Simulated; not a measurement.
# Te2Pt (Moncheite): the effect of target pressure

Crystal: Te2Pt (Moncheite).

```
Pt Te
1.0
     4.01000    0.00000    0.00000
    -2.00500    3.47276    0.00000
     0.00000    0.00000    5.20100
Pt Te
1 2
Direct
  0.00000 0.00000 0.00000
  0.66667 0.33333 0.75000
  0.33333 0.66667 0.25000
```

Alike in all runs:

| Item | Value |
| --- | --- |
| Program | unnamed code |
| Task | relaxation of cell and atoms |
| Functional | PBEsol |
| Potentials or basis | all-electron LAPW, scalar-relativistic |
| Basis error allowed | 0.002 eV/atom |
| k mesh | 8 × 8 × 5 |
| Occupations | fermi-dirac, width 0.05 eV |
| Spin | no spin polarisation |

Each run relaxes the cell or the atoms first.

```csv
target pressure,relaxed volume (Å³/atom)
0 GPa,24.31
5 GPa,22.78
10 GPa,21.76
20 GPa,20.38
30 GPa,?
```

Task: What does the run with target pressure 30 GPa give?

Result: Relaxed volume 19.40 Å³/atom.

Worked out: In Murnaghan's law V^(-B') rises as a straight line in P. The other rows fit best with B' = 6.2, V0 = 24.31 Å³/atom and B0 = 62 GPa, which gives 19.46 Å³/atom at 30 GPa, against the run's 19.40.

Caveats: the volume moved by over 15 % (some runs).

Time and hardware: 5 timed runs behind this (PBEsol cell relaxation; inputs of 3 atoms) needed 36 to 50 s of wall time each (median 45 s), on 2 threads of Intel Xeon 6975P-C (Granite Rapids). The hosts were shared with other jobs. The program was a development build.
